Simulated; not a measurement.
# In2Au (Fm-3m): further runs

One crystal, In2Au, is run at these levels: RPBE+D4, revPBE+D3(BJ), revPBE+D4, BLYP+D3(BJ); tasks: relaxation of cell and atoms.

Program: an electronic-structure code. These are calculated values, not measurements. Logs are shortened: lines on timing, memory, paths and dates and some standing lists are left out, and cuts for length are marked.

## 1. Starting point

The structure is cubic, space group Fm-3m (No. 225). The conventional cell has a = 6.502 Å, b = 6.502 Å, c = 6.502 Å, α = 90.00°, β = 90.00°, γ = 90.00°. Au (site symmetry m-3m) is surrounded by 8 In at 2.82 Å. Around In (site symmetry -43m) lie 4 Au at 2.82 Å.

## 2. Relaxation of cell and atoms, RPBE+D4

input.yaml

```yaml
crystal:
  lattice:
    - [0.0, 3.251, 3.251]
    - [3.251, 0.0, 3.251]
    - [3.251, 3.251, 0.0]
  atoms:
    - { symbol: Au, position: [0.0, 0.0, 0.0] }
    - { symbol: In, position: [0.75, 0.75, 0.75] }
    - { symbol: In, position: [0.25, 0.25, 0.25] }
hamiltonian:
  xc: rpbe
  pseudopotentials: { kind: paw }
  dispersion: d4
kpoints:
  mp_grid: { grid: [7, 7, 7] }
scf:
  occupations: { method: fermi_dirac, width: 0.05 }
output:
  forces: true
  stress: true
  eigenvalues: true
relax:
  f_tol: 0.01
  max_steps: 40
  cell: { stress_tol: 0.05 }
```

Potentials or basis: built-in PAW.

Launch:

```
> dft run input.yaml --threads 2 --pin off --max-ram 5632MiB --backend cpu --events-out ev --progress --plain --runs-dir out
```

Log:

```text
Warning: RAYON_NUM_THREADS=2 ignored (pool sized by the plan → 2); use --threads N
Engine: dft, x86_64-unknown-linux-gnu
Pseudopotentials: kind: paw
Pseudopotential: Au, paw, valence charge 19, recommended cutoff 420 eV (normal), Au.paw
Pseudopotential: In, paw, valence charge 13, recommended cutoff 420 eV (normal), In.paw
Functional definition: RPBE
  parameter kappa = 0.804
  parameter beta = 0.06672455060314922
  exchange = rpbe_x(kappa = kappa, mu = beta*pi^2/3)
  correlation = pbe_c(beta = beta)
Crystal: 3 atoms, lattice volume = 68.720 Å³
Basis set: ecut = 420 eV, 1363 PW (Γ), exchange–correlation on 64×64×64 points (8 copies of the dense FFT grid, shifted against one another)
Bands: 27, of which v1, the nominal top of the filled ones, is band 23 counted from 1 (22 counted from 0)
Symmetry: 48 space group operations
Space group: Fm-3m (ITA 225), of the structure as read, at distance tolerance 4.1e-5 Å
k-points: 20 of 343
Non-local potential: Au, projectors of the file, l = 0: 3, l = 1: 2, l = 2: 2, l = 3: 1
Non-local potential: In, projectors of the file, l = 0: 2, l = 1: 2, l = 2: 2, l = 3: 2
PAW form: soft (Blöchl's): semilocal exchange-correlation on the pseudo side does not see the compensation charge
PAW frozen core: Au, regenerated for the run's functional, and the local potential with it (the file was generated under x = pbe(κ = 0.804, μ = 0.2195149727645171), c = pbe(β = 0.06672455060314922))
PAW frozen core: In, regenerated for the run's functional, and the local potential with it (the file was generated under x = pbe(κ = 0.804, μ = 0.2195149727645171), c = pbe(β = 0.06672455060314922))
PAW one-centre angular grid: Au, 590 points (default); XC on 64 Gauss nodes
PAW one-centre angular grid: In, 590 points (default); XC on 64 Gauss nodes
Initial density: superposition of atomic densities (neutral atoms: chi_scale 0, normalization atom), corrected by the library's trained network
Initial wavefunctions: pseudopotential atomic-orbital guess
Functional: x = rpbe, c = pbe(β = 0.06672455060314922)
SCF iter   1: F=—  HF=-24378.831282 eV  |F-HF|=—  |Δ(HF+E_count)|=         —  Δρ=3.74e-3  dr2=8.61e-3  ethr=1.77e-3  ⟨swp⟩=6.0  Hψ=2208  notcnv=0
preconditioner: auto → LDOS  [metal: Δε(μ)=0.044 eV  Ē_g=14.029 eV  σ=0.050 eV  W_gap=0.21  n_scr=14 (ndim 8)  ℏωp=27.2 eV  f_vac=0.044  D(μ)=1.83/eV (n_scr^D=14)  β→1.0]
SCF iter   2: F=—  HF=-24378.831817 eV  |F-HF|=—  |Δ(HF+E_count)|=   5.35e-4  Δρ=3.26e-3  dr2=5.97e-3  ethr=1.91e-5  ⟨swp⟩=2.0  Hψ=1202  notcnv=0  defer=5
SCF iter   3: F=—  HF=-24378.829449 eV  |F-HF|=—  |Δ(HF+E_count)|=   2.37e-3  Δρ=2.75e-4  dr2=7.73e-5  ethr=1.33e-5  ⟨swp⟩=2.0  Hψ=911  notcnv=0  defer=5
SCF iter   4: F=—  HF=-24378.829478 eV  |F-HF|=—  |Δ(HF+E_count)|=   2.90e-5  Δρ=1.17e-4  dr2=7.85e-6  ethr=1.72e-7  ⟨swp⟩=2.0  Hψ=701  notcnv=0  defer=5
SCF iter   5: F=—  HF=-24378.829477 eV  |F-HF|=—  |Δ(HF+E_count)|=   5.90e-7  Δρ=3.21e-5  dr2=6.45e-7  ethr=1.74e-8  ⟨swp⟩=2.0  Hψ=981  notcnv=0  defer=5
SCF iter   6: F=-24378.829477 eV  HF=-24378.829477 eV  |F-HF|=1.04e-8  |Δ(HF+E_count)|=   3.01e-8  Δρ=4.54e-6  dr2=1.72e-8  ethr=2.22e-10  ⟨swp⟩=6.5  Hψ=2483  notcnv=0
SCF 1 converged in 6 iterations: F = -24378.829477 eV  dr2 = 1.72e-8
relax step   1: F+E_penalty+E_count = -24378.82947711 eV  Δ(F+E_penalty+E_count) = +0.000e0 eV  max|allowed force component| = 4.318e-17 eV/Å  Δτ_max = 0.0000 Å  P = +2.910 GPa  Ω = 68.720 Å³  (6 SCF iters, dr2 threshold 1.00e-7 eV, accepted)
Crystal: 3 atoms, lattice volume = 73.657 Å³
Basis set: ecut = 420 eV, 1459 PW (Γ), exchange–correlation on 64×64×64 points (8 copies of the dense FFT grid, shifted against one another)
Initial density: handed on by an earlier stage of this run
Initial wavefunctions: those handed on with the density
iter 1 solved again at ethr=1.87e-4 eV; its pass at ethr=3.10e-3 eV (dr2=8.42e-2 eV) is discarded
SCF iter   1: F=—  HF=-24378.870761 eV  |F-HF|=—  |Δ(HF+E_count)|=         —  Δρ=8.34e-3  dr2=8.74e-2  ethr=1.87e-4  ⟨swp⟩=1.0  Hψ=2747  notcnv=0
preconditioner: auto → LDOS  [insulator: Δε(μ)=0.170 eV  Ē_g=13.637 eV  σ=0.050 eV  W_gap=0.69  n_scr=14 (ndim 8)  ℏωp=26.3 eV  f_vac=0.053  D(μ)=1.13/eV (n_scr^D=8)  ε∞_Penn≈4.7  β→1.0]
SCF iter   2: F=—  HF=-24378.867413 eV  |F-HF|=—  |Δ(HF+E_count)|=   3.35e-3  Δρ=9.34e-3  dr2=7.37e-2  ethr=1.87e-4  ⟨swp⟩=2.7  Hψ=1093  notcnv=0
SCF iter   3: F=—  HF=-24378.850448 eV  |F-HF|=—  |Δ(HF+E_count)|=   1.70e-2  Δρ=8.42e-4  dr2=7.85e-4  ethr=1.64e-4  ⟨swp⟩=2.0  Hψ=933  notcnv=0  defer=4
SCF iter   4: F=—  HF=-24378.850463 eV  |F-HF|=—  |Δ(HF+E_count)|=   1.53e-5  Δρ=1.99e-4  dr2=1.63e-5  ethr=1.74e-6  ⟨swp⟩=2.0  Hψ=690  notcnv=0  defer=4
SCF iter   5: F=—  HF=-24378.850478 eV  |F-HF|=—  |Δ(HF+E_count)|=   1.50e-5  Δρ=7.23e-5  dr2=2.90e-6  ethr=3.63e-8  ⟨swp⟩=2.0  Hψ=905  notcnv=0  defer=4
SCF iter   6: F=-24378.850478 eV  HF=-24378.850477 eV  |F-HF|=1.19e-7  |Δ(HF+E_count)|=   5.51e-7  Δρ=1.17e-5  dr2=1.04e-7  ethr=6.67e-10  ⟨swp⟩=4.0  Hψ=2562  notcnv=0
SCF 2 converged in 6 iterations: F = -24378.850478 eV  dr2 = 1.04e-7
relax step   2: F+E_penalty+E_count = -24378.85047751 eV  Δ(F+E_penalty+E_count) = -2.100e-2 eV  max|allowed force component| = 1.974e-16 eV/Å  Δτ_max = 0.0000 Å  P = -1.165 GPa  Ω = 73.657 Å³  energy of the carried Pulay correction = -2.074e-3 eV  (6 SCF iters, dr2 threshold 3.00e-7 eV, accepted)
Crystal: 3 atoms, lattice volume = 72.175 Å³
Basis set: ecut = 420 eV, 1411 PW (Γ), exchange–correlation on 64×64×64 points (8 copies of the dense FFT grid, shifted against one another)
iter 1 solved again at ethr=1.61e-5 eV; its pass at ethr=3.10e-3 eV (dr2=7.23e-3 eV) is discarded
SCF iter   1: F=—  HF=-24378.858550 eV  |F-HF|=—  |Δ(HF+E_count)|=         —  Δρ=2.40e-3  dr2=7.15e-3  ethr=1.61e-5  ⟨swp⟩=2.0  Hψ=2723  notcnv=0
preconditioner: auto → LDOS  [metal: Δε(μ)=0.077 eV  Ē_g=13.703 eV  σ=0.050 eV  W_gap=0.37  n_scr=14 (ndim 8)  ℏωp=26.6 eV  f_vac=0.047  D(μ)=1.69/eV (n_scr^D=14)  β→1.0]
SCF iter   2: F=—  HF=-24378.857502 eV  |F-HF|=—  |Δ(HF+E_count)|=   1.05e-3  Δρ=2.10e-3  dr2=2.92e-3  ethr=1.59e-5  ⟨swp⟩=2.0  Hψ=1031  notcnv=0
SCF iter   3: F=—  HF=-24378.856912 eV  |F-HF|=—  |Δ(HF+E_count)|=   5.91e-4  Δρ=3.81e-4  dr2=1.64e-4  ethr=6.50e-6  ⟨swp⟩=2.0  Hψ=963  notcnv=0
SCF iter   4: F=—  HF=-24378.856887 eV  |F-HF|=—  |Δ(HF+E_count)|=   2.43e-5  Δρ=7.74e-5  dr2=5.67e-6  ethr=3.65e-7  ⟨swp⟩=2.0  Hψ=669  notcnv=0
SCF iter   5: F=—  HF=-24378.856888 eV  |F-HF|=—  |Δ(HF+E_count)|=   6.46e-7  Δρ=2.91e-5  dr2=3.99e-7  ethr=1.26e-8  ⟨swp⟩=2.0  Hψ=906  notcnv=0
SCF iter   6: F=-24378.856888 eV  HF=-24378.856888 eV  |F-HF|=1.12e-8  |Δ(HF+E_count)|=   1.14e-7  Δρ=4.96e-6  dr2=8.91e-9  ethr=6.67e-10  ⟨swp⟩=5.2  Hψ=2260  notcnv=0
SCF 3 converged in 6 iterations: F = -24378.856888 eV  dr2 = 8.91e-9
relax step   3: F+E_penalty+E_count = -24378.85688779 eV  Δ(F+E_penalty+E_count) = -6.410e-3 eV  max|allowed force component| = 1.264e-16 eV/Å  Δτ_max = 0.0000 Å  P = -0.075 GPa  Ω = 72.175 Å³  energy of the carried Pulay correction = -1.476e-3 eV  (6 SCF iters, dr2 threshold 3.00e-7 eV, accepted)
Crystal: 3 atoms, lattice volume = 72.075 Å³
iter 1 solved again at ethr=5.07e-8 eV; its pass at ethr=3.10e-3 eV (dr2=2.28e-5 eV) is discarded
SCF iter   1: F=—  HF=-24378.856954 eV  |F-HF|=—  |Δ(HF+E_count)|=         —  Δρ=1.67e-4  dr2=3.42e-5  ethr=5.07e-8  ⟨swp⟩=2.0  Hψ=2605  notcnv=0
preconditioner: auto → LDOS  [metal: Δε(μ)=0.079 eV  Ē_g=13.718 eV  σ=0.050 eV  W_gap=0.38  n_scr=14 (ndim 8)  ℏωp=26.6 eV  f_vac=0.047  D(μ)=1.68/eV (n_scr^D=14)  β→1.0]
SCF iter   2: F=—  HF=-24378.856962 eV  |F-HF|=—  |Δ(HF+E_count)|=   8.14e-6  Δρ=1.47e-4  dr2=1.44e-5  ethr=5.07e-8  ⟨swp⟩=2.0  Hψ=967  notcnv=0
SCF iter   3: F=—  HF=-24378.856960 eV  |F-HF|=—  |Δ(HF+E_count)|=   1.65e-6  Δρ=2.68e-5  dr2=8.25e-7  ethr=3.20e-8  ⟨swp⟩=2.0  Hψ=963  notcnv=0
SCF iter   4: F=—  HF=-24378.856952 eV  |F-HF|=—  |Δ(HF+E_count)|=   8.38e-6  Δρ=5.53e-6  dr2=2.96e-8  ethr=1.83e-9  ⟨swp⟩=2.0  Hψ=670  notcnv=0
SCF iter   5: F=-24378.856952 eV  HF=-24378.856952 eV  |F-HF|=1.53e-9  |Δ(HF+E_count)|=   3.78e-9  Δρ=2.15e-6  dr2=2.16e-9  ethr=3.14e-11  ⟨swp⟩=4.8  Hψ=1908  notcnv=0
SCF 4 converged in 5 iterations: F = -24378.856952 eV  dr2 = 2.16e-9
relax step   4: F+E_penalty+E_count = -24378.85695181 eV  Δ(F+E_penalty+E_count) = -6.402e-5 eV  max|allowed force component| = 1.349e-16 eV/Å  Δτ_max = 0.0000 Å  P = +0.002 GPa  Ω = 72.075 Å³  energy of the carried Pulay correction = -1.435e-3 eV  (5 SCF iters, dr2 threshold 1.41e-8 eV, accepted)
Initial wavefunctions: pseudopotential atomic-orbital guess (no wavefunctions were taken with the density)
iter 1 solved again at ethr=2.15e-8 eV; its pass at ethr=3.10e-3 eV (dr2=9.66e-6 eV) is discarded
SCF iter   1: F=—  HF=-24378.858081 eV  |F-HF|=—  |Δ(HF+E_count)|=         —  Δρ=1.63e-4  dr2=1.89e-6  ethr=2.15e-8  ⟨swp⟩=3.8  Hψ=3813  notcnv=0
preconditioner: auto → LDOS  [metal: Δε(μ)=0.080 eV  Ē_g=13.719 eV  σ=0.050 eV  W_gap=0.38  n_scr=14 (ndim 8)  ℏωp=26.6 eV  f_vac=0.047  D(μ)=1.67/eV (n_scr^D=14)  β→1.0]
SCF iter   2: F=—  HF=-24378.858296 eV  |F-HF|=—  |Δ(HF+E_count)|=   2.15e-4  Δρ=4.50e-5  dr2=9.47e-7  ethr=4.20e-9  ⟨swp⟩=2.0  Hψ=986  notcnv=0
SCF iter   3: F=—  HF=-24378.858295 eV  |F-HF|=—  |Δ(HF+E_count)|=   7.90e-7  Δρ=1.15e-5  dr2=6.12e-8  ethr=2.10e-9  ⟨swp⟩=2.0  Hψ=905  notcnv=0
SCF iter   4: F=—  HF=-24378.858296 eV  |F-HF|=—  |Δ(HF+E_count)|=   3.36e-7  Δρ=1.79e-6  dr2=1.27e-9  ethr=1.36e-10  ⟨swp⟩=2.0  Hψ=905  notcnv=0
SCF iter   5: F=—  HF=-24378.858296 eV  |F-HF|=—  |Δ(HF+E_count)|=   1.23e-8  Δρ=5.46e-7  dr2=2.26e-10  ethr=2.81e-12  ⟨swp⟩=2.0  Hψ=907  notcnv=0
SCF iter   6: F=-24378.858296 eV  HF=-24378.858296 eV  |F-HF|=7.28e-12  |Δ(HF+E_count)|=  2.40e-10  Δρ=8.05e-8  dr2=7.58e-12  ethr=1.00e-12  ⟨swp⟩=4.7  Hψ=2616  notcnv=0
SCF 5 converged in 6 iterations: F = -24378.858296 eV  dr2 = 7.58e-12
relax step   5: F+E_penalty+E_count = -24378.85829556 eV  Δ(F+E_penalty+E_count) = -1.344e-3 eV  max|allowed force component| = 1.187e-16 eV/Å  Δτ_max = 0.0000 Å  P = -0.009 GPa  Ω = 72.075 Å³  stress off target by 8.77e-3 GPa  SCF on the basis re-selected at this cell (its energy is not comparable with the rows above)  (6 SCF iters)
basis re-selected at this cell: Δ(F+E_penalty+E_count) = -1.344e-3 eV, ΔP = -0.011 GPa vs the last step (what re-selecting the basis moved, of the pressure what is left beyond the Pulay correction that the steps carried, after the strain that the cell walked since its last selection, with what the two solves' SCF thresholds leave and, on support functions, any second-order correction that the steps lacked; it is no measure of the basis error at this ecutwfc). This SCF's stress stands 8.77e-3 GPa from its target on what of the cell is left free (relax.cell.stress_tol is 5.00e-2 GPa) and its largest allowed force component is 1.19e-16 eV/Å (relax.f_tol is 1.00e-2 eV/Å): within both
SCF converged after 6 iterations
Free energy (F): -24378.858296 eV
Harris-Foulkes:  -24378.858296 eV  (|F-HF|=7.28e-12)
Internal energy: -24378.845333 eV  (E = F + TS)
E sigma→0 (E₀):  -24378.851814 eV
Entropy (-TS):   -0.012962 eV (-4.321 meV/atom)
Fermi energy:    12.351752 eV
--- Per-component energies (eV) ---
  E_band       = -374.700532
  E_kinetic    = 1089.660220
  E_local      = -4783.992556  (includes V_loc(G=0)·N_el)
  E_nonlocal   = 803.786913
  E_hartree    = 1977.177091
  E_xc         = -661.225348
  E_vxc        = -474.710504  (∫ρ·V_xc dr)
  E_paw        = -18044.367140  (= ΣΔE_a)
  E_vpaw       = -963.800354  (= ΣTr[D̂ρ^β])
  E_aug_tail   = 0.001523  (compensation charges beyond the density's cutoff)
  E_ewald      = -4757.780836
  E_disp       = -2.192708  (pairwise vdW)
  E_core_change = 0.087508  (= ΣΔE_core)
  E_smearing   = -0.012962  (= −TS)
  E_closure    = 0.000000  (closes the sum)
  Σ components = -24378.858296   (vs F -24378.858296, Δ=0.00e0)
--- Forces (eV/Å), atoms counted from 1 ---
  atom   1  Au     0.00000000    -0.00000000     0.00000000
  atom   2  In     0.00000000    -0.00000000    -0.00000000
  atom   3  In     0.00000000     0.00000000     0.00000000
  max |Σ_I F_I| component: 7.40e-17 eV/Å
--- Stress (GPa, compression-positive) ---
       -0.008769       0.000000       0.000000
        0.000000      -0.008769       0.000000
        0.000000       0.000000      -0.008769
  P = ⅓ Tr σ = -0.0088 GPa (-0.088 kbar)
--- Band table (eV; the first three rows and the last of 20) ---
  k-point 0: bands = ["-93.9306", "-45.3756", "-45.3756", "-45.3756", "-2.5624", "-2.5624", "-2.4279", "-2.4279", "-2.4279", "-2.1875", "-2.1875", "-2.1875", "-2.0140", "-2.0140", "2.6820", "6.8874", "6.8874", "6.8874", "7.6707", "7.6707", "12.4646", "15.3039", "15.3039", "15.3039", "15.9709", "15.9709", "15.9709"]
  k-point 1: bands = ["-93.9306", "-45.3756", "-45.3756", "-45.3756", "-2.5359", "-2.5359", "-2.4265", "-2.4154", "-2.4154", "-2.1982", "-2.1982", "-2.1931", "-2.0429", "-2.0429", "2.9162", "6.7359", "6.9468", "6.9468", "7.6495", "7.6495", "11.8957", "13.6749", "14.5526", "14.5526", "16.0337", "16.4325", "16.4325"]
  k-point 2: bands = ["-93.9306", "-45.3757", "-45.3756", "-45.3756", "-2.4621", "-2.4621", "-2.4097", "-2.3803", "-2.3803", "-2.2293", "-2.2293", "-2.2209", "-2.1218", "-2.1218", "3.5849", "6.4261", "7.0647", "7.0647", "7.6287", "7.6287", "9.7958", "13.6040", "13.7384", "13.7384", "15.6995", "16.1879", "16.1879"]
  k-point 19: bands = ["-93.9306", "-45.3757", "-45.3757", "-45.3756", "-2.4354", "-2.4289", "-2.4201", "-2.3600", "-2.2988", "-2.2895", "-2.2593", "-2.2130", "-2.1797", "-2.1450", "5.8596", "6.1128", "7.0356", "7.2926", "7.4818", "7.7845", "8.3862", "8.7998", "10.7061", "14.7331", "16.6414", "17.2745", "18.6107"]
--- Relaxed structure (4 steps of the walk, 4 accepted, 1 SCFs on fresh bases) ---
  F+E_penalty+E_count = -24378.85829556 eV   max|allowed force component| = 1.187e-16 eV/Å   (the final SCF, on the basis selected at the relaxed cell)
  cell:  # Å, volume = 72.0746 Å³
    - [1.131331821678849e-33, 3.303067834717941, 3.303067834717941]
    - [3.303067834717941, 1.231646958576481e-33, 3.303067834717941]
    - [3.303067834717941, 3.303067834717941, 7.881903613385366e-34]
  atoms:
    - { symbol: Au, position: [1.002779965020141e-34, -1.3174986001956929e-34, -5.913830562939295e-35] }
    - { symbol: In, position: [0.7500000000000001, 0.7500000000000001, 0.7500000000000001] }
    - { symbol: In, position: [0.25, 0.25, 0.25] }
```

Run time: 15 s. Hardware: 2 threads of Intel Xeon Platinum 8259CL at 2.50GHz (Skylake/Cascade Lake), shared host; peak memory 0.43 GiB.

What came out:

* Free energy: -24378.8583 eV
* Relaxed volume: 24.02 Å³/atom
* Relaxed cell: a = 4.671 Å, b = 4.671 Å, c = 4.671 Å, α = 60.00°, β = 60.00°, γ = 60.00°
* Space group after relaxing (to 0.05 Å): Fm-3m (No. 225)
* Energy gained by relaxing: 9.6 meV/atom
* Ionic steps: 5
* Pressure after relaxing: 0.0 GPa
* Band gap on the k mesh: none (metal or under the smearing width)

The path:
| step | energy change (eV) | largest force (eV/Å) | volume (Å³) |
| --- | --- | --- | --- |
| 1 | 0.0000 | 0.0000 | 68.72 |
| 2 | -0.0210 | 0.0000 | 73.66 |
| 3 | -0.0274 | 0.0000 | 72.17 |
| 4 | -0.0275 | 0.0000 | 72.07 |
| 5 | -0.0288 | 0.0000 | 72.07 |

Final structure:
```
Au In
1.0
     0.00000    3.30307    3.30307
     3.30307    0.00000    3.30307
     3.30307    3.30307    0.00000
Au In
1 2
Cartesian
  0.0000 0.0000 0.0000
  4.9546 4.9546 4.9546
  1.6515 1.6515 1.6515
```

Levels at points of the mesh, in eV from the Fermi level:
| k point | band 20 | band 21 | band 22 | band 23 | band 24 | band 25 |
| --- | --- | --- | --- | --- | --- | --- |
| (0.00, 0.00, 0.00) | -4.68 | 0.11 | 2.95 | 2.95 | 2.95 | 3.62 |

Caveat: the plane-wave basis is chosen anew once the cell has moved, so the energies of steps on either side of that aren't comparable; pairwise dispersion overbinds metals, which lowers pressure and volume; the PAW data sets come from PBE, with cores solved anew for the run's functional, which leaves a small shift of forces and pressure.

## 3. Relaxation of cell and atoms, revPBE+D3(BJ)

input.yaml, as its differences from that of step 2:

```diff
@@ -10,5 +10,5 @@
 hamiltonian:
-  xc: rpbe
+  xc: revpbe
   pseudopotentials: { kind: paw }
-  dispersion: d4
+  dispersion: d3bj
 kpoints:
```

Potentials or basis: built-in PAW.

Launch:

```
> dft run input.yaml --threads 2 --pin off --max-ram 5632MiB --backend cpu --events-out ev --progress --plain --runs-dir out
```

It took 9.3 s on 2 threads of Intel Xeon Platinum 8259CL at 2.50GHz (Skylake/Cascade Lake), shared host; peak memory 0.41 GiB.

It converged, with:

| Quantity | Value |
| --- | --- |
| Free energy | -24369.9727 eV |
| Relaxed volume | 23.59 Å³/atom |
| Relaxed cell | a = 4.643 Å, b = 4.643 Å, c = 4.643 Å, α = 60.00°, β = 60.00°, γ = 60.00° |
| Space group after relaxing (to 0.05 Å) | Fm-3m (No. 225) |
| Energy gained by relaxing | 3.5 meV/atom |
| Ionic steps | 4 |
| Pressure after relaxing | 0.0 GPa |
| Band gap on the k mesh | none (metal or under the smearing width) |

The path:
```csv
step,energy change (eV),largest force (eV/Å),volume (Å³)
1,0.0000,0.0000,68.72
2,-0.0069,0.0000,71.71
3,-0.0098,0.0000,70.77
4,-0.0106,0.0000,70.77
```

Final structure:
```xyz
3
Lattice="0.0000 3.2830 3.2830 3.2830 0.0000 3.2830 3.2830 3.2830 0.0000" Properties=species:S:1:pos:R:3 pbc="T T T"
Au    0.0000    0.0000    0.0000
In    4.9245    4.9245    4.9245
In    1.6415    1.6415    1.6415
```

Levels at points of the mesh, in eV from the Fermi level:
| k point | band 19 | band 20 | band 21 | band 22 | band 23 | band 24 | band 25 | band 26 |
| --- | --- | --- | --- | --- | --- | --- | --- | --- |
| (0.00, 0.00, 0.00) | -4.75 | -4.75 | 0.19 | 2.99 | 2.99 | 2.99 | 3.65 | 3.65 |

Caveat: the plane-wave basis is chosen anew once the cell has moved, so the energies of steps on either side of that aren't comparable; pairwise dispersion overbinds metals, which lowers pressure and volume; the PAW data sets come from PBE, with cores solved anew for the run's functional, which leaves a small shift of forces and pressure. Zero-point motion and thermal expansion aren't in these numbers.

## 4. Relaxation of cell and atoms, revPBE+D4

input.yaml, as its differences from that of step 3:

```diff
@@ -12,3 +12,3 @@
   pseudopotentials: { kind: paw }
-  dispersion: d3bj
+  dispersion: d4
 kpoints:
@@ -21,2 +21,6 @@
   eigenvalues: true
+  write_density: true
+  write_potential: true
+  elf: true
+  volumetric_format: npy
 relax:
```

Launch:

```
> dft run input.yaml --threads 2 --pin off --max-ram 5632MiB --backend cpu --events-out ev --progress --plain --runs-dir out
```

Wall time 15 s (2 threads of Intel Xeon Platinum 8259CL at 2.50GHz (Skylake/Cascade Lake), shared host); peak memory 0.44 GiB.

It converged, with:

```yaml
Free_energy: -24369.6237 eV
Relaxed_volume: 24.02 Å³/atom
Relaxed_cell: a = 4.671 Å, b = 4.671 Å, c = 4.671 Å, α = 60.00°, β = 60.00°, γ = 60.00°
Space_group_after_relaxing_to_0.05_Å: Fm-3m (No. 225)
Energy_gained_by_relaxing: 9.6 meV/atom
Ionic_steps: 5
Pressure_after_relaxing: 0.0 GPa
Band_gap_on_the_k_mesh: none (metal or under the smearing width)
```

Step by step:
```csv
step,energy change (eV),largest force (eV/Å),volume (Å³)
1,0.0000,0.0000,68.72
2,-0.0206,0.0000,73.68
3,-0.0275,0.0000,72.15
4,-0.0276,0.0000,72.05
5,-0.0289,0.0000,72.05
```

Final structure:
```
Au In
1.0
     0.00000    3.30265    3.30265
     3.30265    0.00000    3.30265
     3.30265    3.30265    0.00000
Au In
1 2
Direct
  0.00000 0.00000 0.00000
  0.75000 0.75000 0.75000
  0.25000 0.25000 0.25000
```

Levels at points of the mesh, in eV from the Fermi level:
| k point | band 19 | band 20 | band 21 | band 22 | band 23 | band 24 | band 25 | band 26 |
| --- | --- | --- | --- | --- | --- | --- | --- | --- |
| (0.00, 0.00, 0.00) | -4.67 | -4.67 | 0.10 | 2.95 | 2.95 | 2.95 | 3.62 | 3.62 |

Caveat: the plane-wave basis is chosen anew once the cell has moved, so the energies of steps on either side of that aren't comparable; pairwise dispersion overbinds metals, which lowers pressure and volume; the PAW data sets come from PBE, with cores solved anew for the run's functional, which leaves a small shift of forces and pressure. The run has no spin-orbit coupling, so splittings on Au are missing.

[end of part 1 of 2]
